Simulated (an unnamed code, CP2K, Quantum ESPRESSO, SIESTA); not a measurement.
# TiClO: 4 runs at one level of theory

```xyz
6
Lattice="3.3800 0.0000 0.0000 0.0000 3.7900 0.0000 0.0000 0.0000 8.0300" Properties=species:S:1:pos:R:3 pbc="T T T"
Ti    1.6900    0.0000    7.0503
Ti    0.0000    1.8950    0.9797
Cl    0.0000    0.0000    5.4604
Cl    1.6900    1.8950    2.5696
O     0.0000    0.0000    0.5220
O     1.6900    1.8950    7.5080
```

Alike in all runs: task band structure; functional LDA; k mesh 8 × 7 × 4; occupations fermi-dirac, width 0.05 eV; no spin polarisation; no spin-orbit coupling. LDA stands for any of its common fits. Pressure is positive in compression and, in plane waves, holds the error of the finite cutoff.

```tsv
program and potentials	plane-wave cutoff (eV)	notes	pressure (GPa)	largest force (eV/Å)
SIESTA, files PseudoDojo sr-lda-0.4.1-standard, DZP (energy shift 0.003 Ry; two zetas on semicore shells)	-	atomic basis	-4.13	1.869
CP2K, GTH_POTENTIALS Ti GTH-PADE-q12, Cl GTH-PADE-q7, O GTH-PADE-q6; TZVP-MOLOPT-PBE-GTH basis	-	atomic basis	-5.09	1.945
unnamed code, all-electron LAPW, scalar-relativistic	-	-	-5.28	1.932
Quantum ESPRESSO, GBRV 1.5 LDA	612	-	-5.14	1.907
```

Force on atom 1 (Ti), eV/Å:

| program and potentials | x | y | z |
| --- | --- | --- | --- |
| SIESTA, files PseudoDojo sr-lda-0.4.1-standard, DZP (energy shift 0.003 Ry; two zetas on semicore shells) | 0.000 | 0.000 | 1.869 |
| CP2K, GTH_POTENTIALS Ti GTH-PADE-q12, Cl GTH-PADE-q7, O GTH-PADE-q6; TZVP-MOLOPT-PBE-GTH basis | 0.000 | 0.000 | 1.945 |
| unnamed code, all-electron LAPW, scalar-relativistic | 0.000 | 0.000 | 1.932 |
| Quantum ESPRESSO, GBRV 1.5 LDA | 0.000 | 0.000 | 1.907 |

The pressure spans -5.28 (unnamed code, all-electron LAPW, scalar-relativistic) to -4.13 GPa (SIESTA, files PseudoDojo sr-lda-0.4.1-standard, DZP (energy shift 0.003 Ry; two zetas on semicore shells)), with all-electron results at -5.28. The atoms of the given cell lie far from their minimum at this level. Rows in atomic bases carry the error of their basis and grid, which can be large.

Differences between rows come from potentials, basis sets and numerical settings, since the functional is the same but for its coding. Runs on potential files found faulty are left out.

Wall times with 6 atoms in the input: LDA band structure in the unnamed code, 42 s on 4 threads, on Arm Neoverse V2 or Intel Xeon Platinum 8375C (Ice Lake). The hosts were shared, so the times are rough. The unnamed code was a development build. Quantum ESPRESSO was version 7.5.
